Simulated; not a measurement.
## ZnSe: what symmetry allows forces and stress to be

```
Zn Se
1.0
     0.00000    2.83380    2.83380
     2.83380    0.00000    2.83380
     2.83380    2.83380    0.00000
Zn Se
1 1
Direct
  0.97353 0.02647 0.02647
  0.75000 0.75000 0.75000
```

The calculation used DFT PBE, scalar-relativistic, plane waves, PAW.

Plane waves to 420 eV, a k mesh through Γ of 8×8×8 on the computed 2-atom cell and Gaussian smearing (0.02 eV); no spin polarisation.

This distorted cell has space group Imm2, with 4 operations.

Question: Without a calculation: in which directions can each atom feel a force?

Answer: A force must be left unchanged by every operation that keeps its atom in place, so it lies in the space that those operations leave fixed. Atoms that the group maps onto each other feel forces of one size.
```csv
atom,site symmetry,operations at the site,equivalent to atom,allowed force (Cartesian)
Zn1,mm2,4,1,"along (1.00, 0.00, 0.00)"
Se2,mm2,4,2,"along (1.00, 0.00, 0.00)"
```

That leaves 2 independent force components of 6, tied by 1 condition that the forces sum to zero, so 1 remains. A relaxation in this cell that keeps the symmetry moves the atoms in these directions alone.

Question: And the stress tensor?

Answer: It must be invariant under the point group, which leaves 3 independent components: xz, xy vanish; yy = zz.

Question: Do the computed values obey this?

Answer: Yes. Forces (eV/Å):
```
Zn1 -0.831  0.000  0.000
Se2  0.831  0.000  0.000
```

Stress (GPa, compression positive, xx yy zz yz xz xy): 2.31 2.91 2.91 -3.05 0.00 0.00. The program imposes the same operations on density, forces and stress, so this confirms the analysis and is no independent test of the calculation.

Cost: the PBE single point behind this (2 atoms in its input) took 4.7 s (wall time) on one thread (processor not recorded). Launch command: `dft run input.yaml --threads 1 --pin off --max-ram 1331MiB --backend cpu --events-out ev --progress --plain --runs-dir out`. The program was a development build.
